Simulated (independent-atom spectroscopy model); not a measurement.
Peak areas are calculated for a homogeneous solid (computed cross sections, dipole angular factors, TPP-2M paths, tabulated binding energies of the elements, no chemical shifts). The TPP-2M gap parameter is set to 0, which shortens the paths if the solid is an insulator. Listed are full shells bound by more than 14 eV, with kinetic energy above 150 eV and area above 1 % of the strongest (a doublet is listed only if both partners pass the cuts on binding and kinetic energy, and then whole if its stronger partner passes 1 %); Auger lines and the 2s levels of N, O and F are left out, and shallow levels are bands in real solids. Conditions: photon energy 1486.7 eV, 45° between source and analyser; density 5.221 g/cm³.

Question: Every element of the compound shows at least one peak. Which elements are present, and in what ratio?

| binding energy (eV) | relative intensity |
| --- | --- |
| 32.1 | 15.5 |
| 33.3 | 10.8 |
| 95.6 | 22.0 |
| 153.2 | 6.0 |
| 528.2 | 100.0 |
| 532.0 | 16.0 |
| 537.5 | 68.6 |
| 685.4 | 21.3 |
| 766.4 | 47.4 |
| 812.7 | 22.0 |
| 940.0 | 12.6 |

In this model the signal per atom, relative to the largest, is 1.00 for the peak at 528.2, 0.160 for the peak at 532.0, 0.213 for the peak at 685.4.

Answer: SbOF. Assignments: 32.1 Sb 4d5/2, 33.3 Sb 4d3/2, 95.6 Sb 4p, 153.2 Sb 4s, 528.2 Sb 3d5/2, 532.0 O 1s, 537.5 Sb 3d3/2, 685.4 F 1s, 766.4 Sb 3p3/2, 812.7 Sb 3p1/2, 940.0 Sb 3s. Intensity over signal per atom gives Sb 100.0/1.00 ≈ 100, O 16.0/0.160 ≈ 100, F 21.3/0.213 ≈ 100, in the ratio 1 : 1 : 1.
